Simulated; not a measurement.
**Property card for HgTe**

Method: DFT PBEsol, scalar-relativistic, plane waves, PAW.

Settings: cutoff 420 eV, Γ-centred mesh 12×12×12 on the computed 2-atom cell, Gaussian smearing of 0.10 eV; no spin polarisation.

The structure is relaxed at this level of theory with its symmetry kept.

```
Hg Te
1.0
     0.00000    3.25472    3.25472
     3.25472    0.00000    3.25472
     3.25472    3.25472    0.00000
Hg Te
1 1
Direct
  0.00000 0.00000 0.00000
  0.25000 0.25000 0.25000
```

**Question.** Formation energy from the elements' standard states (Br, Hg as crystals; uncorrected)?

**Answer.** -0.145 eV/atom.

**Question.** Kohn–Sham band gap?

**Answer.** zero, with almost no states at the Fermi level.

**Question.** Density of states at the Fermi level?

**Answer.** 0.00 states/eV per cell (so small that it hangs on the mesh: a semimetal, or crossings between mesh points).

**Question.** Löwdin character within 0.5 eV of the Fermi level?

**Answer.** Te 5p 84 %, Hg 5d 9 %.

**Question.** Bulk modulus?

**Answer.** 42 GPa.

**Question.** Its pressure derivative?

**Answer.** 5.2.

**Question.** Bader charges (e)?

**Answer.** Hg (1 in the cell) 0.08, Te (1 in the cell) -0.08.

Spin-orbit coupling is left out, which matters for the bands of heavy elements.

Time and hardware: 11 of the runs behind this took 3.1 to 50 s of wall time each (median 5.8 s), on 1 to 4 threads of Arm Neoverse V2 or Intel Xeon 6975P-C (Granite Rapids), where recorded. Some hosts were shared with other jobs. The program was a development build.
